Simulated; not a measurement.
The system is CdH2O2.

```xyz
5
Lattice="3.8398 0.0000 0.0000 -1.9199 3.3254 0.0000 0.0000 0.0000 4.4414" Properties=species:S:1:pos:R:3 pbc="T T T"
Cd    0.0000    2.2169    4.3850
O     1.9199    1.1085    0.9411
O     0.0000    0.0000    3.4918
H     1.9199    1.1085    1.9182
H     0.0000    0.0000    0.0359
```

The cell comes from a database or a generator and needn't be the stable form of this composition.

| Quantity | Value |
| --- | --- |
| Program | unnamed code |
| Task | single point |
| Functional | PBE |
| Potentials or basis | built-in PAW |
| Cutoff | 420 eV (not typed: the program's choice for these potentials) |
| k mesh | 8 × 8 × 6 |
| Occupations | fermi-dirac, width 0.05 eV |
| Spin | no spin polarisation |

On this cell: pressure -1.2 GPa; largest force 0.363 eV/Å; band gap on the k mesh 1.25 eV, indirect (least direct gap 1.78 eV).

The same run follows on a disturbed copy (atoms moved at random, drawn with an rms of 0.05 Å):

```
Cd O H
1.0
     3.83982    0.00000    0.00000
    -1.91991    3.32538    0.00000
     0.00000    0.00000    4.44139
Cd O H
1 2 2
Cartesian
  -0.0183 2.2086 4.3518
  1.9920 1.0825 0.8932
  0.0155 0.0137 3.5019
  1.9217 1.0995 1.8948
  0.0025 -0.0670 0.0331
```

What does the disturbed cell give?

The energy moves by +5.6 meV/atom; pressure -1.0 GPa; largest force 1.288 eV/Å; band gap on the k mesh 1.22 eV, indirect (least direct gap 1.72 eV).

Forces on the atoms (eV/Å):
```
Cd   0.254 -0.126 -0.078
O   -0.322  0.081  1.244
O   -0.009 -0.070 -0.192
H    0.169 -0.029 -1.262
H   -0.093  0.144  0.288
```

Stress tensor (GPa, compression positive):
```
 0.75 -0.39  0.20
-0.39 -1.67  0.24
 0.20  0.24 -2.17
```

A k mesh can miss the band edges.

Time and hardware: of two timed runs behind this (PBE single point; inputs of 5 atoms), the shorter took 2.7 s of wall time and the longer 14 s, on 2 threads of Arm Neoverse V2. Launch command: `dft run input.yaml --threads 2 --pin off --max-ram 5120MiB --backend cpu --events-out ev --progress --plain --runs-dir out`. The hosts were shared with other jobs. The program was a development build.
